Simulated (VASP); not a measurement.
Runs of VASP 6.6.1 on BaZn. It takes space group Pm-3m (No. 221, cubic). Conventional cell: a = 4.079 Å, b = 4.079 Å, c = 4.079 Å, α = 90.00°, β = 90.00°, γ = 90.00°. Around Ba (site symmetry m-3m) lie 8 Zn at 3.53 Å. Around Zn (site symmetry m-3m) lie 8 Ba at 3.53 Å. The cell comes from a database or a generator and needn't be the stable form of this composition.

```csv
task,cell,cutoff (eV),target pressure,gap on the mesh (eV),pressure (GPa)
relaxation of cell and atoms,relaxed to 6 GPa,600,6 GPa,none,6.0
single point,"Pm-3m, 27.25 Å³/atom",520,-,none,(a)
relaxation of cell and atoms,relaxed to 8 GPa,600,8 GPa,none,8.0
single point,"Pm-3m, 28.47 Å³/atom",520,-,none,6.6
```

Alike in all rows: level r2SCAN; potentials or basis VASP PAW PBE potentials, release 64 (Ba_sv, Zn); no spin polarisation; k mesh 5 × 5 × 5; smearing fermi-dirac 0.1 eV.

Problem. Fill in the values left out.

Solution. (a) 8.8.

Caveats: the PAW data sets were made with another functional, which shifts forces and pressure a little; the cell is relaxed towards a set pressure, so the enthalpy falls and the energy may rise (some runs); the volume moved by over 15 % at a fixed basis, so the end points are rough (some runs).

A k mesh can miss the band edges, and the runs leave out spin-orbit coupling on Ba.

A gap of «none» marks a metal or a gap under the smearing width.

Wall times with 2 atoms in the input: r2SCAN single point (2 runs), 18 to 25 s each; r2SCAN cell relaxation (2 runs), 69 s to 2.8 min each. They ran on one MPI rank of Intel Xeon 6975P-C (Granite Rapids). Launch command: `mpirun -np 1 vasp_std > vasp.out`. Each time covers all that its run computed. The hosts were shared, so the times are rough.
